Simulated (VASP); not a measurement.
# CaS: G0W0 on PBE

CaS, Fm-3m (no. 225), 2 atoms in the cell. PBE, GW; PAW potentials Ca_sv_GW, S_GW (PBE set).

GW scheme: G0W0; Iterations: 1; Orbital cutoff (eV): 300; Response cutoff (eV): 200; Frequency points: 96; Procedure: three steps, all bands.

## Input

INCAR.step1:
```
SYSTEM = CaS
PREC = Accurate ; ENCUT = 300
ISMEAR = 0 ; SIGMA = 0.05
LASPH = .TRUE. ; LREAL = .FALSE.
GGA = PE ; ALGO = Normal
EDIFF = 1E-8 ; NELM = 150
LWAVE = .TRUE. ; LCHARG = .FALSE.
KPAR = 4
```

INCAR.step2, as INCAR.step1 but for:
```
- ALGO = Normal
- NELM = 150
+ ALGO = Exact
+ NELM = 1
+ ISTART = 1
+ NBANDS = 544
+ LOPTICS = .TRUE.
```

INCAR.step3:
```
SYSTEM = CaS
PREC = Accurate ; ENCUT = 300
ISMEAR = 0 ; SIGMA = 0.05
LASPH = .TRUE. ; LREAL = .FALSE.
GGA = PE ; ALGO = EVGW0
NBANDS = 544 ; NBANDSGW = 12
ENCUTGW = 200 ; NOMEGA = 96
PRECFOCK = Fast ; ISTART = 1
LWAVE = .FALSE. ; LCHARG = .FALSE.
NELMGW = 1 ; OMEGAMAX = 20
KPAR = 4
```

KPOINTS:
```
k-points
0
Gamma
  3 3 3
```

POSCAR:
```
CaS
1.0
    0.0000000000      2.8430000000      2.8430000000
    2.8430000000      0.0000000000      2.8430000000
    2.8430000000      2.8430000000      0.0000000000
Ca S
1 1
Direct
    0.0000000000      0.0000000000      0.0000000000
    0.5000000000      0.5000000000      0.5000000000
```

Commands (each step's output is kept before the next begins):
```
cat potpaw_PBE.64/Ca_sv_GW/POTCAR potpaw_PBE.64/S_GW/POTCAR > POTCAR
cp INCAR.step1 INCAR
mpirun -np 4 vasp_std > vasp.out
cp INCAR.step2 INCAR
mpirun -np 4 vasp_std > vasp.out
cp INCAR.step3 INCAR
mpirun -np 4 vasp_std > vasp.out
```

## Result

- Quasiparticle gap on the mesh (eV): 4.54
- Gap of the starting point on the mesh (eV): 2.67
- Quasiparticle gap at the zone centre (eV): 5.48
- Starting gap at the zone centre (eV): 4.12
- Correction of the gap between the band edges on the mesh (eV): 1.87
- Shift of the valence top (eV): -1.10
- Shift of the conduction bottom (eV): 0.77
- Z of the valence top at the zone centre: 0.75

Levels near the gap:

| k point | band | start (eV) | quasiparticle (eV) |
|---|---|---|---|
| 0 0 0 | 5 | -7.14 | -8.15 |
| 0 0 0 | 6 | 4.19 | 3.09 |
| 0 0 0 | 7 | 4.19 | 3.09 |
| 0 0 0 | 8 | 4.19 | 3.09 |
| 0 0 0 | 9 | 8.31 | 9.49 |
| 0 0 0 | 10 | 8.31 | 9.49 |
| 0 0 0 | 11 | 8.31 | 9.49 |
| 0 0 0 | 12 | 8.36 | 8.57 |
| 0.3333 0.3333 0 | 5 | -6.59 | -7.56 |
| 0.3333 0.3333 0 | 6 | 1.90 | 0.69 |
| 0.3333 0.3333 0 | 7 | 3.49 | 2.34 |
| 0.3333 0.3333 0 | 8 | 3.49 | 2.34 |
| 0.3333 0.3333 0 | 9 | 6.86 | 7.63 |
| 0.3333 0.3333 0 | 10 | 9.52 | 11.15 |
| 0.3333 0.3333 0 | 11 | 9.85 | 10.72 |
| 0.3333 0.3333 0 | 12 | 10.66 | 12.48 |

Limits: the gaps are those between levels on the mesh, so a band edge that lies off it isn't seen; an odd mesh misses the points of the zone boundary, where band edges often lie.

VASP 6.6.1 took 44 s on 4 cores (Intel Xeon Platinum 8259CL @ 2.50GHz (Skylake/Cascade Lake)), a shared host.
